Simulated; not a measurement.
Input file:

```yaml
crystal:
  lattice:
    - [3.926879, 0.0, 0.0]
    - [0.0, 4.003047, 0.0]
    - [-0.549155, 0.0, 5.572425]
  atoms:
    - { symbol: Ag, position: [0.184019, 0.25, 0.218081] }
    - { symbol: Ag, position: [0.815981, 0.75, 0.781919] }
    - { symbol: Cl, position: [0.803153685, 0.75, 0.262564] }
    - { symbol: Cl, position: [0.292342, 0.25, 0.737436] }
basis:
  ecutwfc: 420
kpoints:
  mp_grid: { grid: [8, 8, 6] }
hamiltonian:
  xc: pbesol
scf:
  occupations: { method: gaussian, width: 0.02 }
output:
  forces: true
  stress: true
  eigenvalues: true
```

It can be run as
```bash
dft run input.yaml --threads 1 --pin off --backend cpu --events-out ev --progress --plain --runs-dir out  # memory cap (--max-ram) not shown
```

The calculation used DFT PBEsol, scalar-relativistic, plane waves, PAW.

Part of what the program printed, abridged:

```
Pseudopotentials: kind: paw
Pseudopotential: Ag, paw, valence charge 19, recommended cutoff 420 eV (normal)
Pseudopotential: Cl, paw, valence charge 7, recommended cutoff 420 eV (normal)
Functional definition: PBEsol
Crystal: 4 atoms, lattice volume = 87.596 Å³
Basis set: ecut = 420 eV, 1731 PW (Γ), exchange–correlation on 54×54×80 points (8 copies of the dense FFT grid, shifted against one another)
Bands: 32, of which v1, the nominal top of the filled ones, is band 26 counted from 1 (25 counted from 0)
Symmetry: 2 space group operations
Space group: Pm (ITA 6), of the structure as read, at distance tolerance 4.4e-5 Å
k-points: 130 of 384 (time reversal used)
Initial density: superposition of atomic densities (neutral atoms: chi_scale 0, normalization atom), corrected by the library's trained network
Initial wavefunctions: pseudopotential atomic-orbital guess
Functional: x = pbesol(κ = 0.804, μ = 0.12345679), c = pbesol(β = 0.046)
SCF iter   1: F=—  HF=-17167.436166 eV  |F-HF|=—  |Δ(HF+E_count)|=         —  Δρ=7.39e-3  dr2=5.40e-2  ethr=1.77e-3  ⟨swp⟩=5.7  Hψ=15969  notcnv=0
SCF iter   2: F=—  HF=-17167.422477 eV  |F-HF|=—  |Δ(HF+E_count)|=   1.37e-2  Δρ=2.57e-3  dr2=7.54e-3  ethr=1.04e-4  ⟨swp⟩=2.5  Hψ=8021  notcnv=0  defer=235
SCF iter   3: F=—  HF=-17167.420606 eV  |F-HF|=—  |Δ(HF+E_count)|=   1.87e-3  Δρ=8.37e-4  dr2=6.79e-4  ethr=1.45e-5  ⟨swp⟩=2.1  Hψ=6619  notcnv=0  defer=105
automatic band count: iteration 3 solves 31 bands in place of 32: the levels show a gap, and the empty bands left out lie too high to hold charge; the band table lists the bands solved (type scf.n_extra_bands for more)
SCF iter   4: F=—  HF=-17167.420628 eV  |F-HF|=—  |Δ(HF+E_count)|=   2.21e-5  Δρ=2.94e-4  dr2=7.52e-5  ethr=1.31e-6  ⟨swp⟩=2.0  Hψ=6202  notcnv=0  defer=105
SCF iter   5: F=—  HF=-17167.420702 eV  |F-HF|=—  |Δ(HF+E_count)|=   7.43e-5  Δρ=6.03e-5  dr2=3.70e-6  ethr=1.45e-7  ⟨swp⟩=2.8  Hψ=7169  notcnv=0  defer=105
SCF iter   6: F=—  HF=-17167.420707 eV  |F-HF|=—  |Δ(HF+E_count)|=   4.84e-6  Δρ=2.09e-5  dr2=3.70e-7  ethr=7.12e-9  ⟨swp⟩=2.0  Hψ=6195  notcnv=0  defer=105
SCF iter   7: F=-17167.420707 eV  HF=-17167.420707 eV  |F-HF|=2.57e-8  |Δ(HF+E_count)|=   1.31e-7  Δρ=9.43e-6  dr2=7.57e-8  ethr=1.92e-10  ⟨swp⟩=7.4  Hψ=16277  notcnv=0
SCF 1 converged in 7 iterations: F = -17167.420707 eV  dr2 = 7.57e-8
SCF converged after 7 iterations
Free energy (F): -17167.420707 eV
Harris-Foulkes:  -17167.420707 eV  (|F-HF|=2.57e-8)
Internal energy: -17167.420707 eV  (E = F + TS)
E sigma→0 (E₀):  -17167.420707 eV
Fermi energy:    7.951921 eV
--- Per-component energies (eV) ---
  E_band       = -744.542899
  E_kinetic    = 1375.758687
  E_local      = -6614.850256  (includes V_loc(G=0)·N_el)
  E_nonlocal   = 231.159516
  E_hartree    = 2897.567665
  E_xc         = -573.890967
  E_vxc        = -704.258029  (∫ρ·V_xc dr)
  E_paw        = -8959.560422  (= ΣΔE_a)
  E_vpaw       = -827.491221  (= ΣTr[D̂ρ^β])
  E_aug_tail   = 0.000775  (compensation charges beyond the density's cutoff)
  E_ewald      = -5524.408048
  E_core_change = 0.802342  (= ΣΔE_core)
  E_smearing   =  0.000000  (= −TS)
--- Forces (eV/Å), atoms counted from 1 ---
  atom   1  Ag     0.34050212     0.00000000    -0.05749697
  atom   2  Ag    -0.04588226     0.00000000    -0.12895218
  atom   3  Cl    -0.41667404     0.00000000     0.04128344
  atom   4  Cl     0.12201431     0.00000000     0.14513157
--- Stress (GPa, compression-positive) ---
       -2.556680       0.000000       0.242428
        0.000000      -1.481529       0.000000
        0.242428       0.000000      -3.180830
  P = ⅓ Tr σ = -2.4063 GPa (-24.063 kbar)
--- Band table (eV; the first three rows and the last of 130) ---
  k-point 0: bands = ["-82.1589", "-82.0826", "-45.7263", "-45.7187", "-45.7021", "-45.6510", "-45.6360", "-45.6302", "-7.4822", "-6.9621", "3.3058", "3.6811", "3.9326", "4.5656", "4.7662", "4.8119", "4.9234", "5.0856", "5.1995", "5.3810", "5.3849", "5.6392", "5.6965", "6.1453", "6.2386", "6.4302", "8.2998", "10.0100", "14.9561", "15.7336", "17.4094"]
  k-point 1: bands = ["-82.1589", "-82.0826", "-45.7263", "-45.7187", "-45.7021", "-45.6510", "-45.6360", "-45.6302", "-7.4515", "-6.9830", "3.1781", "3.6611", "3.9088", "4.2189", "4.6961", "4.8173", "5.0536", "5.0564", "5.2305", "5.3712", "5.4488", "5.6704", "5.7234", "6.1345", "6.4289", "6.4461", "8.7649", "10.2299", "15.0234", "15.3877", "17.1104"]
  k-point 2: bands = ["-82.1589", "-82.0826", "-45.7263", "-45.7187", "-45.7021", "-45.6510", "-45.6360", "-45.6302", "-7.3776", "-7.0374", "3.0059", "3.6230", "3.6388", "3.9394", "4.5852", "4.7196", "5.0417", "5.1967", "5.3561", "5.3712", "5.5366", "5.7332", "5.7648", "6.2123", "6.4812", "6.5884", "9.8190", "10.7470", "14.6049", "15.2520", "16.4059"]
  k-point 129: bands = ["-82.1589", "-82.0825", "-45.7272", "-45.7200", "-45.7022", "-45.6512", "-45.6369", "-45.6312", "-7.1037", "-6.8543", "3.1663", "3.2749", "3.5285", "3.5288", "3.8551", "3.9884", "5.1202", "5.1777", "5.4521", "5.4564", "5.5866", "5.6101", "5.9062", "5.9587", "6.4449", "6.5253", "11.5220", "11.6339", "14.3668", "14.6665", "15.4756"]
```

The calculation finished and met its thresholds.

The PBEsol single point behind this (4 atoms in its input) took 20 s (wall time) on one thread (processor not recorded). The program was a development build.
